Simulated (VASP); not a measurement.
Wanted: the native input for a VASP 6.6.1 run.

```yaml
Task: single point
Functional: PBE
Dispersion: D3(BJ)
Potentials_or_basis: VASP PAW PBE potentials, release 64 (Ge_d, Se)
Cutoff: 520 eV
k_mesh: 12 × 12 × 12
Occupations: gaussian, width 0.03 eV
Spin: no spin polarisation
Dipole_correction: no
Further_INCAR_settings: ALGO = Normal; EDIFF = 1e-07; NBANDS = 17
```

The structure of GeSe lies in POSCAR:

```
GeSe
1.0
    0.0000000000      2.8084536552      2.8084536552
    2.8084536552      0.0000000000      2.8084536552
    2.8084536552      2.8084536552      0.0000000000
Ge Se
1 1
Direct
    0.0000000000      0.0000000000      0.0000000000
    0.5000000000      0.5000000000      0.5000000000
```

Measurements of this composition are mostly on another form, of space group No. 62.

The input as run:

INCAR

```
  ALGO = Normal
  EDIFF = 1E-7
  ENCUT = 520
  GGA = PE
  ISIF = 2
  ISMEAR = 0
  IVDW = 12
  LASPH = True
  LCHARG = True
  LELF = True
  LREAL = False
  LVHAR = True
  LWAVE = False
  NBANDS = 17
  NELM = 100
  PREC = Accurate
  SIGMA = 0.03
```

KPOINTS

```
k-points
0
Gamma
  12 12 12
```

Potentials or basis: VASP PAW PBE potentials, release 64 (Ge_d, Se).

Command:

```bash
$ cat potpaw_PBE.64/Ge_d/POTCAR potpaw_PBE.64/Se/POTCAR > POTCAR
$ mpirun -np 1 vasp_std > vasp.out
```

Results of the run:

| Quantity | Value |
| --- | --- |
| Pressure | -1.0 GPa |
| Band gap on the k mesh | 0.14 eV, direct |
| Dispersion energy per atom | -0.347 eV |

Wall time 25 s on 1 thread of Intel(R) Xeon(R) 6975P-C (Granite Rapids), on a shared host, peak memory 0.21 GiB.
